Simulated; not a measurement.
# CrAgO2: experiment and calculation

**The experiment to reproduce.**

From “Magneto-elastic coupling and unconventional magnetic ordering in triangular multiferroic AgCrS2”, 2010, arxiv:1009.2616, for a bulk crystal of CrAgO2: lattice constant a 2.9843 ± 0.0004 Å.

The results are compared with them further down.

Level of theory: DFT PBE, scalar-relativistic, plane waves, PAW.

Cutoff 420 eV; k points 12×12×12 on the computed 4-atom cell (Γ-centred); Gaussian smearing, width 0.02 eV; collinear spin from starting moments 2.64 0 0 0 μB.

Relaxed structure, symmetry kept:

```
CELL_PARAMETERS angstrom
1.50841 0.87088 6.23501
-1.50841 0.87088 6.23501
0.00000 -1.74176 6.23501
ATOMIC_POSITIONS crystal
Cr 0.50000 0.50000 0.50000
Ag 0.00000 0.00000 0.00000
O 0.11379 0.11379 0.11379
O 0.88621 0.88621 0.88621
```

| Item | Value |
| --- | --- |
| Space group | R-3m (No. 166) |
| Volume per atom | 12.29 Å³ |
| Formation energy from the elements' standard states (uncorrected) | -1.328 eV/atom |
| Kohn–Sham band gap | 0.39 eV |
| Löwdin character of the top 1 eV of the valence band | Cr 3d 77 %, O 2p 15 % |
| Löwdin character of the lowest 1 eV of the conduction band | Cr 3d 29 %, Ag 5s 28 %, O 2p 16 %, Ag 4d 11 %, O 2s 8 %, unprojected 7 % (semilocal functionals without a Hubbard U place empty 3d levels too low) |
| Bader charges (e) | Cr (1 in the cell) 1.75, Ag (1 in the cell) 0.47, O (2 in the cell) -1.11 |
| Total moment | 3.00 μB per cell |
| Site moments (μB; atoms counted from 1 over the whole cell) | Cr (atom 1) 2.40 |

The cell holds one magnetic atom, so it can only be ferromagnetic; an antiferromagnetic order may lie lower.

Only this magnetic start was tried.

Measured lattice constant a of CrAgO2: 2.9843 Å (quoted in the paper above). This calculation gives 3.017 Å (+1.1 %). The calculation is for 0 K without zero-point motion. The calculated magnetic order may not be the real one, and cell, gap and energy hang on it, so these differences aren't the functional's alone.

Run times: 4 timed runs behind this needed 4.6 s to 2 min of wall time each, on one thread of Intel Xeon Platinum 8259CL (Skylake/Cascade Lake), where recorded. Launch command of the longest: `dft run input.yaml --threads 1 --pin off --max-ram 2560MiB --backend cpu --events-out ev --progress --plain --runs-dir out`. Some hosts were shared, so the times are rough. The program was a development build.
